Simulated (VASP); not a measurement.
Crystal: SrSi3Au.

```
Au Sr Si
1.0
    -2.21381    2.21381    4.95485
     2.21381   -2.21381    4.95485
     2.21381    2.21381   -4.95485
Au Sr Si
1 1 3
Direct
  0.63324 0.63324 0.00000
  0.99907 0.99907 0.00000
  0.75583 0.25583 0.50000
  0.25583 0.75583 0.50000
  0.37854 0.37854 0.00000
```

The cell is a database's computed one.

| Property | Result |
| --- | --- |
| Program | VASP 6.6.1 |
| Task | relaxation of cell and atoms |
| Functional | RPBE |
| Dispersion | D3(BJ) |
| Potentials or basis | VASP PAW PBE potentials, release 64 (Au, Sr_sv, Si) |
| Cutoff | 600 eV |
| k mesh | 9 × 9 × 9 |
| Occupations | fermi-dirac, width 0.05 eV |
| Spin | no spin polarisation |

At the start: pressure -19.9 GPa; volume 19.43 Å³/atom.

How do energy, volume and symmetry change on relaxing?

Over 16 steps the energy falls by 271.7 meV/atom and the volume is 15.85 Å³/atom (-18.4 %); space group I4mm (No. 107, to 0.05 Å).

Step by step:
| step | energy change (eV) | largest force (eV/Å) | pressure (GPa) | volume (Å³) |
| --- | --- | --- | --- | --- |
| 1 | 0.0000 | 0.0764 | -19.92 | 97.13 |
| 2 | 0.0051 | 2.3440 | 39.33 | 66.98 |
| 3 | -1.3181 | 0.9554 | -0.88 | 80.03 |
| 4 | -1.3194 | 0.9830 | -0.16 | 79.66 |
| 5 | -1.3192 | 1.0082 | 0.49 | 79.33 |
| 6 | -1.3466 | 0.2525 | 0.73 | 78.92 |
| 7 | -1.3474 | 0.1808 | 0.67 | 78.98 |
| 8 | -1.3548 | 0.1293 | -0.65 | 79.57 |
| 9 | -1.3548 | 0.1276 | -0.64 | 79.57 |
| 10 | -1.3576 | 0.1477 | 0.19 | 79.14 |
| 11 | -1.3576 | 0.1488 | 0.24 | 79.11 |
| 12 | -1.3582 | 0.0499 | 0.01 | 79.22 |
| 13 | -1.3583 | 0.0342 | 0.05 | 79.20 |
| 14 | -1.3583 | 0.0208 | -0.06 | 79.26 |
| 15 | -1.3583 | 0.0169 | -0.10 | 79.28 |
| 16 | -1.3584 | 0.0097 | -0.01 | 79.23 |

Final structure:
```
Au Sr Si
1.0
    -2.05242    2.05242    4.70206
     2.05242   -2.05242    4.70206
     2.05242    2.05242   -4.70206
Au Sr Si
1 1 3
Cartesian
  0.0000 0.0000 5.8962
  0.0000 0.0000 9.3925
  0.0000 2.0524 2.4316
  2.0524 0.0000 2.4316
  0.0000 0.0000 3.5699
```

Caveat: the volume moved by over 15 % at a fixed basis, so the end points are rough; the PAW data sets were made with another functional, which shifts forces and pressure a little; pairwise dispersion overbinds metals, which lowers pressure and volume.

The RPBE+D3(BJ) cell relaxation behind this (5 atoms in its input) needed 42 min (wall time) on one MPI rank of Intel Xeon Platinum 8259CL (Skylake/Cascade Lake). Command: `mpirun -np 1 vasp_std > vasp.out`. The host was shared with other jobs, which can slow a run.
